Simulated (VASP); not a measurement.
# PREC: 33 tests in VASP, vacuum levels of a slab or layer

In 33 series on 27 materials only this choice changed; each option is compared with the first row's run of the same material. Wanted: face levels within 0.04 eV; energy within 2 meV/atom; forces within 0.02 eV/Å; in other series: face levels within 0.03 eV; gap on the mesh within 0.02 eV; energy within 2 meV/atom.

| PREC | Runs | Within half of the tolerance | Further off | No result | Median time against the first row |
|---|---|---|---|---|---|
| Accurate | 33 | 33 | 0 | 0 | 1 |
| Normal | 33 | 31 | 2 | 0 | 0.52 |

Times are compared on one kind of processor with the same number of cores, for runs of at least five seconds.

«Normal» saves the most among those that agree in at least nine runs of ten: its median run takes 0.52 of the first row's time.

Materials: AlN, BP, BeS, BeTe, Bi₂Se₃, Bi₂Te₃, CaSe, CdTe, GaAs, GaN, GaP, GaSb, HfO₂, HfS₂, HgSe, HgTe, InAs, InP, InSe, MgI₂, MgSe, P, SiC, WS₂, ZnO, ZnS, ZnSe.

Cost: 33 timed runs behind this (inputs of 3 to 8 atoms) took 4.7 to 80 min of wall time each (median 15 min), on 4 MPI ranks of various AMD EPYC and Intel Xeon processors. Launch command: `mpirun -np 4 vasp_std > vasp.out`. The hosts were shared with other jobs.
